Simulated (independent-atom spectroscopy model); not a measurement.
# Ion backscattering of MoF₅

Material: MoF₅, density 3.769 g/cm³ (from a DFT-relaxed cell). Calculated for a thin film: kinematic factor at the mean atomic weight, Rutherford cross section in the laboratory frame with L'Ecuyer screening, area = atoms × cross section. Energy loss, isotope splitting and nuclear resonances are left out, resolution is ideal, and atoms about as light as the ion give no peak.

Conditions: 1.5 MeV ⁴He ions, scattering angle 160°.

| energy (keV) | assignment | relative intensity | kinematic factor | cross section (b/sr) |
| --- | --- | --- | --- | --- |
| 654 | F | 21.3 | 0.4360 | 0.182 |
| 1276 | Mo | 100.0 | 0.8505 | 4.26 |

Problem. How do the shares of the listed intensity compare with the atomic fractions?

Solution. Mo: 82.4 % of the intensity, 16.7 % of the atoms; F: 17.6 % of the intensity, 83.3 % of the atoms. The Rutherford cross section grows roughly as Z².
